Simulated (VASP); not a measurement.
BW2:

```
CELL_PARAMETERS angstrom
-2.78400 2.78400 2.37200
2.78400 -2.78400 2.37200
2.78400 2.78400 -2.37200
ATOMIC_POSITIONS crystal
B 0.25000 0.25000 0.00000
B 0.75000 0.75000 0.00000
W 0.66920 0.16920 0.83840
W 0.16920 0.33080 0.50000
W 0.33080 0.83080 0.16160
W 0.83080 0.66920 0.50000
```

```yaml
Program: VASP 6.6.1
Task: relaxation of cell and atoms
Functional: PBE
Potentials_or_basis: VASP PAW PBE potentials, release 64 (B, W_sv)
Cutoff: 520 eV
k_mesh: 8 × 8 × 8
Occupations: gaussian, width 0.1 eV
Spin: no spin polarisation
```

At the start: pressure 5.4 GPa; volume 12.26 Å³/atom.

Where does the relaxation end?

Over 9 steps the energy falls by 4.1 meV/atom and the volume is 12.46 Å³/atom (+1.6 %); space group I4/mcm (No. 140, to 0.05 Å).

Step by step:
```csv
step,energy change (eV),largest force (eV/Å),pressure (GPa),volume (Å³)
1,0.0000,0.1933,5.37,73.54
2,0.1136,0.0619,-12.95,78.00
3,-0.0216,0.1474,-0.35,74.78
4,-0.0216,0.1476,-0.26,74.76
5,-0.0243,0.0047,0.03,74.71
6,-0.0243,0.0129,0.06,74.71
7,-0.0244,0.0001,-0.15,74.75
8,-0.0244,0.0029,-0.13,74.74
9,-0.0244,0.0041,-0.10,74.74
```

Final structure:
```
B W
1.0
    -2.79349    2.79349    2.39441
     2.79349   -2.79349    2.39441
     2.79349    2.79349   -2.39441
B W
2 4
Direct
  0.25000 0.25000 0.00000
  0.75000 0.75000 0.00000
  0.67043 0.17043 0.84086
  0.17043 0.32957 0.50000
  0.32957 0.82957 0.15914
  0.82957 0.67043 0.50000
```

The PBE cell relaxation behind this (6 atoms in its input) needed 6.3 min of wall time on one MPI rank of Intel Xeon Platinum 8488C (Sapphire Rapids). The command was `mpirun -np 1 vasp_std > vasp.out`. The host was shared, so the time is rough.
